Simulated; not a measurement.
Debugging a single point of CdSnAs2 (distorted cell) (unnamed code's Python interface).

Run as a notebook:

```python
import warnings

import dft as az
import matplotlib.pyplot as plt
import numpy as np
```

```python
system = (
    az.Lattice.of((4.38638, -0.02421, 0.03104), (-0.02421, 4.33555, 0.04088), (0.0441, 0.05807, 6.31309))
    .atom("Cd", (0.98623, 0.99442, 0.00416))
    .atom("Sn", (0.49894, 0.50834, 0.50505))
    .atom("As", (0.98762, 0.50888, 0.23679))
    .atom("As", (0.49251, 0.98711, 0.75802))
)
```

```python
[site.symbol for site in system.resolved().sites]
```

    ['Cd', 'Sn', 'As', 'As']

```python
# functional, basis and sampling
job = (
    system.calculation()
    .functional("pbesol")
    .kpoints(4, 4, 2, center="gamma")
    .occupations("fixed")
    .forces()
    .band_table()
    .density()
)
with warnings.catch_warnings(record=True) as caught:
    warnings.simplefilter("always")
    out = job.run(threads=1)
print("warnings raised:", sorted(w.category.__name__ for w in caught) or "none")
rep = out.report
```

    warnings raised: ['DeckWarning', 'RunWarning', 'RunWarning']

```python
rep["published_state_doubts"]
```

    ['band_overlap_at_count']

```python
rep["kpoints_frac"][:4]
```

    [[0.0, 0.0, 0.0], [0.0, 0.0, -0.5], [0.0, 0.25, 0.0], [0.0, 0.25, -0.5]]

```python
rep["n_iterations"], rep["closed_by"]
```

    (8, 'deck_thresholds')

```python
print(f"free energy      {rep['free_energy_ev']:.5f} eV")
print(f"per atom         {rep['free_energy_ev'] / len(out.lattice.sites):.5f} eV")
print(f"SCF iterations   {rep['n_iterations']}  (converged: {rep['converged']})")
```

    free energy      -23759.88466 eV
    per atom         -5939.97116 eV
    SCF iterations   8  (converged: True)

```python
atom = int(np.linalg.norm(rep["forces_ev_ang"], axis=1).argmax())
print("force on atom", atom, "by term (eV/A)")
for term, rows in rep["force_terms_ev_ang"].items():
    if np.abs(rows[atom]).max() > 1e-6:
        print(f"  {term:26s}", np.round(rows[atom], 4))
print("net force on the cell:", np.round(np.sum(rep["forces_ev_ang"], axis=0), 6) + 0.0)
```

    force on atom 2 by term (eV/A)
      ewald                      [ 28.5379 -64.6062 238.5274]
      local_pseudopotential      [ -27.5324   63.3164 -241.3183]
      nonlocal_pseudopotential   [-0.1345  0.1465  0.4474]
      augmentation               [-0.614   0.6158  3.3201]
      nlcc                       [ 0.0147  0.0021 -0.2229]
      augmentation_tail          [ 0.  0. -0.]
      scf_correction             [-0.0001 -0.0001  0.0003]
    net force on the cell: [-1.0e-06  2.0e-06 -2.9e-05]

```python
# direct or indirect, as far as the mesh can tell
levels = np.array(rep["eigenvalues_ev"])
filled = round(rep["n_electrons"] / 2)
top, bottom = levels[:, filled - 1], levels[:, filled]
print("top of band", filled, "at k =", rep["kpoints_frac"][top.argmax()], f"{top.max():.4f} eV")
print("bottom of band", filled + 1, "at k =", rep["kpoints_frac"][bottom.argmin()], f"{bottom.min():.4f} eV")
print(f"gap by band count {bottom.min() - top.max():.3f} eV, least direct gap {(bottom - top).min():.3f} eV")
```

    top of band 32 at k = [0.0, 0.0, 0.0] 7.3916 eV
    bottom of band 33 at k = [-0.5, 0.0, -0.5] 7.0105 eV
    gap by band count -0.381 eV, least direct gap 0.023 eV

```python
field = sum(channel.density_e_per_ang3 for channel in out.density().channels[:2])
fig, ax = plt.subplots(figsize=(4, 3.4))
shown = ax.imshow(np.log10(np.clip(field[:, :, 0].T, 1e-3, None)), origin="lower", extent=(0, 1, 0, 1))
fig.colorbar(shown, label="log10 density (e/A^3)")
ax.set(xlabel="fraction of grid vector 1", ylabel="fraction of grid vector 2")
fig.savefig("density_plane.png", dpi=100)
print(f"plane through the origin: {field[:, :, 0].min():.4f} to {field[:, :, 0].max():.4f} e/A^3")
```

    plane through the origin: 0.0109 to 26.0214 e/A^3

The session ran to its end, but the result can't be trusted. Why?

The fault: fixed occupations, though the bands overlap at this level of theory. The correction:

```diff
--- before
+++ after
@@
     .kpoints(4, 4, 2, center="gamma")
-    .occupations("fixed")
+    .occupations("fermi_dirac", width=0.1)
     .forces()
```

The cells in order, each with its output:

(earlier cells as before)

```python
# functional, basis and sampling
job = (
    system.calculation()
    .functional("pbesol")
    .kpoints(4, 4, 2, center="gamma")
    .occupations("fermi_dirac", width=0.1)
    .forces()
    .band_table()
    .density()
)
with warnings.catch_warnings(record=True) as caught:
    warnings.simplefilter("always")
    out = job.run(threads=1)
print("warnings raised:", sorted(w.category.__name__ for w in caught) or "none")
rep = out.report
```

    warnings raised: ['DeckWarning']

```python
rep["published_state_doubts"]
```

    []

```python
rep["kpoints_frac"][:4]
```

    [[0.0, 0.0, 0.0], [0.0, 0.0, -0.5], [0.0, 0.25, 0.0], [0.0, 0.25, -0.5]]

```python
rep["n_iterations"], rep["closed_by"]
```

    (6, 'deck_thresholds')

```python
print(f"free energy      {rep['free_energy_ev']:.5f} eV")
print(f"per atom         {rep['free_energy_ev'] / len(out.lattice.sites):.5f} eV")
print(f"SCF iterations   {rep['n_iterations']}  (converged: {rep['converged']})")
```

    free energy      -23759.94065 eV
    per atom         -5939.98516 eV
    SCF iterations   6  (converged: True)

```python
atom = int(np.linalg.norm(rep["forces_ev_ang"], axis=1).argmax())
print("force on atom", atom, "by term (eV/A)")
for term, rows in rep["force_terms_ev_ang"].items():
    if np.abs(rows[atom]).max() > 1e-6:
        print(f"  {term:26s}", np.round(rows[atom], 4))
print("net force on the cell:", np.round(np.sum(rep["forces_ev_ang"], axis=0), 6) + 0.0)
```

    force on atom 2 by term (eV/A)
      ewald                      [ 28.5379 -64.6062 238.5274]
      local_pseudopotential      [ -27.4954   62.9554 -240.576 ]
      nonlocal_pseudopotential   [-0.1399  0.1861  0.3564]
      augmentation               [-0.6506  0.9175  2.6001]
      nlcc                       [ 0.0167 -0.0101 -0.1856]
      augmentation_tail          [ 0.  0. -0.]
      scf_correction             [0.0003 0.0005 0.0019]
    net force on the cell: [-6.0e-06  4.2e-05 -9.0e-06]

```python
# direct or indirect, as far as the mesh can tell
levels = np.array(rep["eigenvalues_ev"])
filled = round(rep["n_electrons"] / 2)
top, bottom = levels[:, filled - 1], levels[:, filled]
print("top of band", filled, "at k =", rep["kpoints_frac"][top.argmax()], f"{top.max():.4f} eV")
print("bottom of band", filled + 1, "at k =", rep["kpoints_frac"][bottom.argmin()], f"{bottom.min():.4f} eV")
print(f"gap by band count {bottom.min() - top.max():.3f} eV, least direct gap {(bottom - top).min():.3f} eV")
```

    top of band 32 at k = [0.0, 0.0, 0.0] 7.3692 eV
    bottom of band 33 at k = [-0.5, 0.0, -0.5] 7.0019 eV
    gap by band count -0.367 eV, least direct gap 0.032 eV

```python
field = sum(channel.density_e_per_ang3 for channel in out.density().channels[:2])
fig, ax = plt.subplots(figsize=(4, 3.4))
shown = ax.imshow(np.log10(np.clip(field[:, :, 0].T, 1e-3, None)), origin="lower", extent=(0, 1, 0, 1))
fig.colorbar(shown, label="log10 density (e/A^3)")
ax.set(xlabel="fraction of grid vector 1", ylabel="fraction of grid vector 2")
fig.savefig("density_plane.png", dpi=100)
print(f"plane through the origin: {field[:, :, 0].min():.4f} to {field[:, :, 0].max():.4f} e/A^3")
```

    plane through the origin: 0.0119 to 26.0202 e/A^3

Caveats:
- Absolute energies stand on the zero of these potentials, so only differences at equal settings mean something.
- The computed bands are complete only to about 5.2 eV above the Fermi level.
- For a metal this k-point mesh is coarse: on a finer one energies can move by several to tens of meV an atom and pressures by half a GPa or more, differences at one mesh by less.
- A gap by band count of zero or less means overlapping bands, a metal.
- The fields are valence quantities on the plane-wave grid; their values near the nuclei depend on the potentials.
- The cell is a database structure, distorted on purpose.
- Gaps and levels are Kohn-Sham values on a finite set of k-points, without spin-orbit coupling.
- It ran for 8.3 s on 1 thread of Arm Neoverse V1, on a shared host, peak memory 0.48 GiB.
